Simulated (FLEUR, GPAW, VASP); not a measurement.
# CsBr: band gap by level of theory

The structure is cubic, space group Fm-3m (No. 225). The conventional cell has a = 7.322 Å, b = 7.322 Å, c = 7.322 Å, α = 90.00°, β = 90.00°, γ = 90.00°. Around Cs (site symmetry m-3m) lie 6 Br at 3.66 Å. Br (site symmetry m-3m) is surrounded by 6 Cs at 3.66 Å.

The cell comes from a database or a generator and needn't be the stable form of this composition.

```csv
rung,level,program and potentials,cutoff (eV),k mesh,task,band gap (eV),notes
LDA,LDA,"GPAW, the program's PAW data sets (release 1.2.1) made for this functional, newer versions",600,6 × 6 × 6,density of states,3.94,-
GGA,PBEsol,"FLEUR, all-electron, FLAPW",-,6 × 6 × 6,band structure,4.22,-
GGA,PBEsol,"GPAW, PAW data sets generated for this functional",600,6 × 6 × 6,single point,4.22,-
evGW0,evGW0 (4 iterations) on LDA,"VASP, LDA PAW files Br_GW, Cs_sv_GW, 450 eV",450,4 × 4 × 4,evGW0 quasiparticle levels,6.95,"bands, basis or mesh of the many-body step not converged; response cutoff 100 eV, bands 338"
```

All rows: no spin polarisation. Gaps are the least found on the k mesh or the band path, and a mesh can miss the band edges. Meshes differ between rows, which moves values too. All levels ran on this one cell, unrelaxed unless noted. Meshes are those of the run's cell of 2 atoms unless a note names another. Runs on faulty files, with rough fits or with known faults for this quantity aren't shown. PBE isn't shown for this crystal. No row holds spin-orbit coupling.

By rung: LDA 3.94; GGA 4.22; evGW0 on coarse settings 6.95 (eV).

Time and hardware: 4 timed runs behind this (inputs of 2 atoms), each on one thread of AMD EPYC 7R13 (Zen 3) or Arm Neoverse V1. For example: PBEsol single point in GPAW, 21 s on one thread. Each time covers all that its run computed. The hosts were shared with other jobs, which can slow a run.
